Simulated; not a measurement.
Runs of the program on GaGeTe. The structure is trigonal, space group R-3m (No. 166). Conventional cell: a = 4.072 Å, b = 4.072 Å, c = 36.015 Å, α = 90.00°, β = 90.00°, γ = 120.00°. Te (site symmetry 3m) has 3 Ga at 2.67 Å as nearest neighbours. Ge (site symmetry 3m) is surrounded by 1 Ga at 2.44 Å and 3 Ge at 2.48 Å. Around Ga (site symmetry 3m) lie 1 Ge at 2.44 Å and 3 Te at 2.67 Å. The cell is a database's computed one.

```csv
task,level,spin,cell,k mesh,smearing,points for each segment of the path,gap on the mesh (eV),pressure (GPa),relaxed volume (Å³/atom),largest force (eV/Å)
relaxation of cell and atoms,PBE,off,relaxed,8 × 8 × 8,fermi-dirac 0.05 eV,-,-,0.0,30.53,-
relaxation of cell and atoms,PBEsol,off,relaxed,8 × 8 × 8,fermi-dirac 0.05 eV,-,-,0.0,(b),-
band structure,PBE,off,as given,8 × 8 × 8,fermi-dirac 0.05 eV,14,0.28,1.8,-,0.22
band structure,LDA,"SOC, no magnetisation",as given,6 × 6 × 6,fermi-dirac 0.05 eV,14,0.03,-2.0,-,0.13
band structure,LDA,off,as given,8 × 8 × 8,fermi-dirac 0.05 eV,14,0.11,(a),-,0.13
relaxation of cell and atoms,LDA,off,relaxed,8 × 8 × 8,fermi-dirac 0.05 eV,-,-,0.0,26.47,0.01
band structure,PBE,"SOC, no magnetisation",as given,6 × 6 × 6,fermi-dirac 0.05 eV,14,0.20,(c),-,0.22
single point,PBE,off,as given,8 × 8 × 8,gaussian 0.011 eV,-,0.28,1.8,-,0.22
```

Alike in all rows: potentials or basis built-in PAW; cutoff (eV) 420.

Q: Estimate the missing entries.

A: (a) -2.1; (b) 27.55; (c) 1.9.

Caveats: the PAW data sets come from PBE, with cores solved anew for the run's functional, which leaves a small shift of forces and pressure (some runs); the plane-wave basis is chosen anew once the cell has moved, so the energies of steps on either side of that aren't comparable (some runs); spin-orbit coupling is left out, which moves the levels of the heavy elements (some runs).

A k mesh can miss the band edges, and rows without SOC leave out spin-orbit coupling on Ga, Ge, Te.

Run times: 8 timed runs behind this (inputs of 6 atoms) took 9.8 s to 3.4 min of wall time each (median 39 s), on 2 threads of Intel Xeon 6975P-C (Granite Rapids). Of these: PBE single point, 9.8 s; LDA band structure, 17 s; LDA cell relaxation, 38 s; PBEsol cell relaxation, 40 s; LDA band structure with spin-orbit coupling, 3.2 min; PBE band structure with spin-orbit coupling, 3.4 min. Launch command: `dft run input.yaml --threads 2 --pin off --max-ram 5632MiB --backend cpu --events-out ev --progress --plain --runs-dir out`. Each time covers all that its run computed. The hosts were shared, and the program was a development build.
